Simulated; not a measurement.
Runs of the program on SiC (Moissanite 3C). Symmetry: F-43m, No. 216, cubic system. Conventional cell: a = 4.358 Å, b = 4.358 Å, c = 4.358 Å, α = 90.00°, β = 90.00°, γ = 90.00°. Si (site symmetry -43m) has 4 C at 1.89 Å as nearest neighbours. C (site symmetry -43m) is surrounded by 4 Si at 1.89 Å.

| task | level | cell | k mesh | cutoff (eV) | smearing | points for each segment of the path | mesh quality | gap on the mesh (eV) | pressure (GPa) | relaxed volume (Å³/atom) |
| --- | --- | --- | --- | --- | --- | --- | --- | --- | --- | --- |
| relaxation of cell and atoms | PBEsol0 | relaxed | 5 × 5 × 5 | 420 | fermi-dirac 0.05 eV | - | coarse | (c) | 0.0 | 10.18 |
| band structure | LDA | as given | 10 × 10 × 10 | 420 | fermi-dirac 0.05 eV | 14 | not flagged | (a) | -4.4 | - |
| single point | PBE | as given | 10 × 10 × 10 | 420 | gaussian 0.028 eV | - | not flagged | 1.36 | 3.3 | - |
| band structure | r2SCANh | as given | 5 × 5 × 5 | 500 | fermi-dirac 0.05 eV | 4 | coarse | - | (b) | - |
| relaxation of cell and atoms | PBE | relaxed | 10 × 10 × 10 | 420 | fermi-dirac 0.05 eV | - | not flagged | 1.37 | 0.0 | 10.50 |

Alike in all rows: potentials or basis built-in PAW; no spin polarisation.

Question: Estimate the missing entries.

Answer: (a) 1.32; (b) -1.5; (c) 3.39.

Caveats: some runs use coarse meshes; the PAW data sets come from PBE, with cores solved anew for the run's functional, which leaves a small shift of forces and pressure (some runs); the plane-wave basis is chosen anew once the cell has moved, so the energies of steps on either side of that aren't comparable (some runs); odd divisions of the mesh miss points on the zone boundary, where band edges often lie, so the gap on the mesh can be too wide (some runs); the thresholds are loose for stress (some runs).

A k mesh can miss the band edges.

Wall time of the runs with 2 atoms in the input: PBE single point, 0.91 s; LDA band structure, 2.3 s; PBE cell relaxation, 5.2 s; PBEsol0 cell relaxation, 20 s; r2SCANh band structure, 76 s. They ran on 2 threads of Intel Xeon at 2.7 GHz. Launch command: `dft run input.yaml --threads 2 --pin off --max-ram 5632MiB --backend cpu --events-out ev --progress --plain --runs-dir out`. Each time covers all that its run computed. The hosts were shared with other jobs. The program was a development build.
